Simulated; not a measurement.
Crystal: ZnNi.

```
CELL_PARAMETERS angstrom
2.90830 0.00000 0.00000
0.00000 2.90830 0.00000
0.00000 0.00000 2.90830
ATOMIC_POSITIONS crystal
Zn 0.50000 0.50000 0.50000
Ni 0.00000 0.00000 0.00000
```

Base run:

| Property | Result |
| --- | --- |
| Program | unnamed code |
| Functional | PBE |
| Potentials or basis | built-in PAW |
| Cutoff | 420 eV (not typed: the program's choice for these potentials) |
| k mesh | 8 × 8 × 8 |
| Occupations | fermi-dirac, width 0.05 eV |
| Spin | collinear spin, ferromagnetic start |
| Starting moments | [0.0, 0.8] μB |
| Fixed moment | 0.8 μB |

Its results: pressure 0.1 GPa; site moments Zn +0.04; Ni +0.68 μB.

Question: The run is repeated on the same cell with these changes: fixed moment from 0.8 μB to 1.2 μB; moments at the start from [0.0, 0.8] to [0.0, 1.2]. What comes out?

Answer: Pressure 2.6 GPa; site moments Zn +0.08; Ni +0.95 μB.

Caveats: the total moment is fixed, so each spin has its own Fermi level; the thresholds are loose for stress.

Of two timed runs behind this (PBE single point; inputs of 2 atoms), the shorter took 1.8 s of wall time and the longer 1.9 s, on 2 threads of Arm Neoverse V2. The hosts were shared, and the program was a development build.
